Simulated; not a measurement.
## Sc on a Pb site in TePb, calculated

All numbers are calculated (PBE, collinear spin, no spin-orbit coupling; PAW set soft_2, 420 eV, k-mesh 2×2×2 shifted by half a step), not measured.

The relaxed host crystal (Kohn–Sham gap 0.83 eV):

```xyz
2
Lattice="0.0000 3.2848 3.2848 3.2848 0.0000 3.2848 3.2848 3.2848 0.0000" Properties=species:S:1:pos:R:3 pbc="T T T"
Te    0.0000    0.0000    0.0000
Pb    3.2848    3.2848    3.2848
```

Supercell of 32 atoms, rows of the matrix [[-1,-1,3],[-1,-1,-1],[3,-1,-1]] times the cell vectors; Sc on a Pb site at (0.500, 0.500, 0.500) in fractions of the cell above. Atoms are relaxed at the host's cell.

Question: How does the lattice relax around the defect, and where do the electrons go?

Answer: Distances from the Sc atom (Å), by shell of the perfect crystal:

```csv
shell,perfect crystal,"relaxed, charge 0"
6 Te,3.28,3.05
```

```tsv
charge	moment of the cell (μB)	moment on Sc (μB)	gap of the cell on the mesh (eV)	carriers
0	0.89	0.09	0.00	in a band of the host or near its edge
```

On this mesh the host's own supercell has a gap of 1.69 eV.

At charge 0 a carrier lies in a band of the host or at its edge (levels aligned by the semicore states), so it isn't shown to be bound to the defect (semilocal functionals spread carriers too far and can miss a bound one), and no level is taken from that state.

No formation energy is given, since the neutral cell holds a carrier in a band.

Caveats: semilocal functionals make gaps too small, which shifts levels too; small supercell, so energies and levels can be off by tenths of an eV; the atoms kept the symmetry of the start, so a distorted state could lie lower.

The six Te neighbours move inward, from 3.28 to 3.05 Å, as expected when the larger Pb²⁺ is replaced by Sc³⁺, which is both smaller and more highly charged. Scandium has one valence electron more than the divalent site needs, and the carrier in the neutral cell is best read as this electron donated to the Pb 6p-derived conduction band. Only 0.09 of the cell's 0.89 μB sits on Sc, which argues against a localised 3d¹ configuration (Sc²⁺). The moment therefore probably reflects spin polarisation of a band carrier at the high density of a small cell, not a local moment that would persist at dilute doping.

The host gap of 0.83 eV is well above the known narrow gap of PbTe, most likely because spin-orbit coupling, which strongly lowers the Pb 6p conduction edge, is missing. The still wider gap on the supercell mesh suggests that the band extrema at L are not sampled, so the donated electron probably occupies states above the true conduction minimum.

Timing: 5 of the runs behind this took 0.93 s to 2.5 min of wall time each (median 11 s), on 8 threads of Arm Neoverse V2. Of these: PBE cell relaxation (2 atoms), 1.2 s; PBE single point (32 atoms), 11 s; PBE phonon run, 20 s; PBE relaxation (32 atoms), 2.5 min. Launch command: `dft run input.yaml --threads 8 --pin off --max-ram 16384MiB --backend cpu --events-out ev --progress --plain --runs-dir out`. This isn't a like-for-like benchmark. The machines were shared, and the program was a development build.
